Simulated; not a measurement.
Crystal: NbTe2.

```xyz
3
Lattice="3.7205 0.0000 0.0000 -1.8602 3.2220 0.0000 0.0000 0.0000 7.1483" Properties=species:S:1:pos:R:3 pbc="T T T"
Te    0.0000    2.1480    1.8183
Te    1.8602    1.0740    5.3300
Nb    0.0000    0.0000    0.0000
```

Measurements of this composition are mostly on another form, of space group No. 12.

```yaml
Program: an electronic-structure code
Task: relaxation of cell and atoms
Functional: BLYP
Potentials_or_basis: built-in PAW
Cutoff: "420 eV (not typed: the program's choice for these potentials)"
k_mesh: 8 × 8 × 4
Occupations: fermi-dirac, width 0.05 eV
Spin: no spin polarisation
```

At the start: volume 28.56 Å³/atom.

**Question.** How do energy, volume and symmetry change on relaxing?

**Answer.** It ends after 27 steps and the volume is 46.53 Å³/atom (+62.9 %); space group P-3m1 (No. 164, to 0.05 Å).

The path:
| step | energy change (eV) | largest force (eV/Å) | volume (Å³) |
| --- | --- | --- | --- |
| 1 | 0.0000 | 0.3255 | 85.69 |
| 2 | -0.0624 | 0.3593 | 97.31 |
| 3 | -0.0935 | 0.0693 | 96.62 |
| 4 | -0.1043 | 0.0577 | 98.06 |
| 5 | -0.1078 | 0.0095 | 100.25 |
| 6 | -0.1087 | 0.0053 | 101.63 |
| 7 | -0.1088 | 0.0065 | 102.79 |
| 8 | -0.1142 | 0.0061 | 102.79 |
| 9 | -0.1161 | 0.0104 | 104.94 |
| 10 | -0.1191 | 0.0346 | 109.27 |
| 11 | -0.1210 | 0.0138 | 113.48 |
| 12 | -0.1206 | 0.0306 | 116.55 |
| 13 | -0.1211 | 0.0020 | 115.37 |
| 14 | -0.1242 | 0.0021 | 115.37 |
| 15 | -0.1251 | 0.0019 | 117.48 |
| 16 | -0.1265 | 0.0423 | 121.92 |
| 17 | -0.1275 | 0.0016 | 126.32 |
| 18 | -0.1275 | 0.0079 | 127.48 |
| 19 | -0.1274 | 0.0021 | 127.90 |
| 20 | -0.1296 | 0.0019 | 127.90 |
| 21 | -0.1300 | 0.0044 | 130.17 |
| 22 | -0.1303 | 0.0294 | 134.65 |
| 23 | -0.1302 | 0.0377 | 138.94 |
| 24 | -0.1304 | 0.0155 | 139.02 |
| 25 | -0.1304 | 0.0000 | 139.17 |
| 26 | -0.1303 | 0.0003 | 139.60 |
| 27 | -0.1318 | 0.0000 | 139.60 |

Final structure:
```yaml
crystal:
  lattice:
    - [3.82628, 0.00000, 0.00000]
    - [-1.91314, 3.31365, 0.00000]
    - [0.00000, 0.00000, 11.01030]
  atoms:
    - { symbol: Te, position: [0.33333, 0.66667, 0.16536] }
    - { symbol: Te, position: [0.66667, 0.33333, 0.83464] }
    - { symbol: Nb, position: [0.00000, 0.00000, 0.00000] }
```

Caveat: the volume moved by over 15 %; the plane-wave basis is chosen anew once the cell has moved, so the energies of steps on either side of that aren't comparable; this functional lacks dispersion, which binds the layers, so the pressure and a relaxed spacing across them are unreliable, and here the layers came unbound; the PAW data sets come from PBE, with cores solved anew for the run's functional, which leaves a small shift of forces and pressure.

Cost: the BLYP cell relaxation behind this (3 atoms in its input) took 85 s of wall time on 2 threads of Intel Xeon 6975P-C (Granite Rapids), with a peak memory of 0.53 GiB. Launch command: `dft run input.yaml --threads 2 --pin off --max-ram 5632MiB --backend cpu --events-out ev --progress --plain --runs-dir out`. The host was shared, so the time is rough. The program was a development build.
